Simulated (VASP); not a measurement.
Runs of VASP 6.6.1 on CoPtO2. Symmetry: R-3m, No. 166, trigonal system. The conventional cell has a = 2.854 Å, b = 2.854 Å, c = 17.909 Å, α = 90.00°, β = 90.00°, γ = 120.00°. Co (site symmetry -3m) has 6 O at 1.91 Å as nearest neighbours. Pt (site symmetry -3m) is surrounded by 2 O at 2.01 Å. O (site symmetry 3m) is surrounded by 3 Co at 1.91 Å and 1 Pt at 2.01 Å. The cell is a database's computed one.

```tsv
cell	further INCAR settings	gap on the mesh (eV)	pressure (GPa)	largest force (eV/Å)
R-3m, 10.53 Å³/atom	ALGO = Fast; EDIFF = 1e-06; NBANDS = 24	none	0.2	0.02
R-3m, 10.53 Å³/atom	ALGO = Fast; EDIFF = 1e-07; NBANDS = 24	none	0.2	0.02
R-3m, 10.32 Å³/atom	ALGO = Fast; EDIFF = 1e-06; NBANDS = 24	none	4.9	0.02
R-3m, 10.11 Å³/atom	ALGO = Fast; EDIFF = 1e-06; NBANDS = 24	none	(a)	0.02
```

Alike in all rows: task single point; level PBE; potentials or basis VASP PAW PBE potentials, release 64 (Co, Pt, O); no spin polarisation; k mesh 14 × 14 × 14; cutoff (eV) 520; smearing gaussian 0.05 eV.

Question: Fill in the values left out.

Answer: (a) 10.4.

Caveats: an odd number of electrons without spin polarisation forces a metal; a magnetic or distorted state may lie lower; the run has no spin polarisation; semilocal functionals often make such compounds metallic where correlation or magnetic order opens a gap, which also shifts bond lengths.

A k mesh can miss the band edges, and the runs leave out spin-orbit coupling on Pt.

A gap of «none» marks a metal or a gap under the smearing width.

Time and hardware: 4 timed runs behind this (PBE single point; inputs of 4 atoms) needed 8.3 to 21 min of wall time each, on one MPI rank of Intel Xeon 6975P-C (Granite Rapids) or Intel Xeon Platinum 8259CL (Skylake/Cascade Lake). Launch command: `mpirun -np 1 vasp_std > vasp.out`. The hosts were shared, so the times are rough.
